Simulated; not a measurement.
# Does relaxation matter for the field gradients of TiO2 with Bi replacing Ti?

Start: a supercell of TiO2 (rutile type, P4_2/mnm) built from a structure deposited in the COD, with all atoms left at the host's positions.

Space group Pmmm (No. 47); a = 6.4944, b = 6.4944, c = 8.8722 Å.

```csv
site,Wyckoff,site symmetry,x,y,z
Bi,1a,mmm,0.0000,0.0000,0.0000
Ti2,2q,mm2,0.0000,0.0000,0.3333
Ti4,1f,mmm,0.5000,0.5000,0.0000
Ti5,2t,mm2,0.5000,0.5000,0.3333
Ti7,2s,mm2,0.5000,0.0000,0.1667
Ti8,1d,mmm,0.5000,0.0000,0.5000
Ti10,2r,mm2,0.0000,0.5000,0.1667
Ti11,1g,mmm,0.0000,0.5000,0.5000
O13,2i,2mm,0.3050,0.0000,0.0000
O14,4w,.m.,0.3050,0.0000,0.3333
O16,2k,2mm,0.8050,0.5000,0.0000
O17,4x,.m.,0.8050,0.5000,0.3333
O19,4v,m..,0.5000,0.3050,0.1667
O20,2p,m2m,0.5000,0.3050,0.5000
O22,4u,m..,0.0000,0.8050,0.1667
O23,2n,m2m,0.0000,0.8050,0.5000
```

One atom of each set is listed.

Computed with an electronic-structure code: DFT, PBE, plane waves and PAW, scalar-relativistic, collinear spin, 420 eV cutoff, Γ-centred 3×3×2 k-points, Fermi–Dirac smearing 0.01 eV. Start moments as typed (μB): 1 on each Bi, none on the rest.

The largest force at the start is 3.8 eV/Å. Relaxing the ions at fixed cell moves them by 0.213 Å at most (atom 34, O) and 0.080 Å rms.

```
site  moved (Å)                   first shell before               first shell after  V_zz before (10²¹ V/m²)  η before
  Bi      0.000                   6 O at 1.95–1.98 Å              6 O at 2.08–2.15 Å                   -13.38      0.67
 Ti2      0.078                   6 O at 1.95–1.98 Å              6 O at 1.90–1.98 Å                    -3.21      0.35
 Ti5      0.005                   6 O at 1.95–1.98 Å              6 O at 1.95–1.96 Å                    -2.07      0.36
 Ti7      0.064                   6 O at 1.95–1.98 Å              6 O at 1.91–1.98 Å                    -2.44      0.71
Ti10      0.023                   6 O at 1.95–1.98 Å              6 O at 1.91–1.96 Å                    -2.82      0.34
Ti11      0.000                   6 O at 1.95–1.98 Å              6 O at 1.94–1.96 Å                    -2.15      0.23
 O13      0.103       2 Ti at 1.95 Å, 1 Bi at 1.98 Å  2 Ti at 1.93 Å, 1 Bi at 2.08 Å                     6.96      0.52
 O17      0.035                  3 Ti at 1.95–1.98 Å             3 Ti at 1.94–1.96 Å                     2.27      0.95
 O20      0.013                  3 Ti at 1.95–1.98 Å             3 Ti at 1.95–1.97 Å                     2.33      0.96
 O22      0.213  2 Ti at 1.95–1.98 Å, 1 Bi at 1.95 Å  2 Ti at 1.91 Å, 1 Bi at 2.15 Å                     6.14      0.79
 O23      0.022                  3 Ti at 1.95–1.98 Å             3 Ti at 1.90–1.96 Å                    -2.27      0.76
```

(1) What are V_zz and η after the relaxation?

Answers

(1) 

| site | V_zz after | η after | change of V_zz |
| --- | --- | --- | --- |
| Bi | 13.61 | 0.72 | – |
| Ti2 | 4.31 | 0.10 | – |
| Ti5 | -1.43 | 0.74 | +0.64 |
| Ti7 | -3.79 | 0.22 | -1.35 |
| Ti10 | 3.05 | 0.79 | – |
| Ti11 | -1.72 | 0.74 | +0.43 |
| O13 | 7.70 | 0.49 | +0.74 |
| O17 | -2.90 | 0.79 | – |
| O20 | -2.71 | 0.88 | – |
| O22 | 5.52 | 0.65 | -0.62 |
| O23 | 2.46 | 0.19 | – |

The largest change of V_zz along a kept axis is on Ti7, from -2.44 to -3.79. The whole tensor moves most on Bi, by 22.87 along its most changed direction. In per cent, |V_zz| changes by -31 to +55 on Ti, -10 to +11 on O (all sites that start above 2, bar those whose gradient vanishes or changes sign or whose main axis turns by over 40°). Where |V_zz| stays above 0.1 and the axes keep their order, η moves most on Ti11, from 0.23 to 0.74. On Ti5 V_xx and V_yy change places (or their axes turn by over 50°), so the two values of η hide a larger change. On Bi, Ti2, Ti10, O20, O17, O23 the largest principal value lies along another axis in the second run, so the two V_zz can't be compared directly. The table leaves out 5 of the 16 sites, with |V_zz| up to 2.60; their tensors move by 0.41 at most along any direction. The statements above cover all sites. The host's own positions weren't relaxed first, so part of the change far from the defect can be the host's relaxation.

The defect repeats with the cell of 36 atoms, so it feels its images: sites between two images don't show the values beside a lone defect, and zeros or small values of η there can come from the images' arrangement. O and Ti carry a gradient in the pure host already, so the values there aren't the defect's effect alone. The defect cell has no gap above 0.1 eV on its mesh, so the values can hang on the smearing and the k-mesh. Spin–orbit coupling is left out, which by the program's warning shifts gradients at and beside heavy atoms such as Bi by some per cent, and by up to a factor of two. The cell keeps the host's lattice, and with the defect in it the PBE pressure is 14 GPa. The run lost most of its start moments on Bi; a state with other moments may lie lower.
Before: The neighbours have not yet relaxed around the defect (largest force 3.8 eV/Å), so the values at and beside it are those of a strained start, not of the defect in a real crystal.
After: The relaxation keeps the site symmetry mmm of the start, so the impurity can't leave its site; a distortion that would localise the partly filled state isn't explored.

Of two timed runs behind this (inputs of 36 atoms), the shorter took 53 s of wall time and the longer 2.7 min, on 4 threads of Arm Neoverse V2. Launch command: `dft run input.yaml --threads 4 --pin off --max-ram 8192MiB --backend cpu --events-out ev --progress --plain --runs-dir out`. The machines were shared, and the program was a development build.
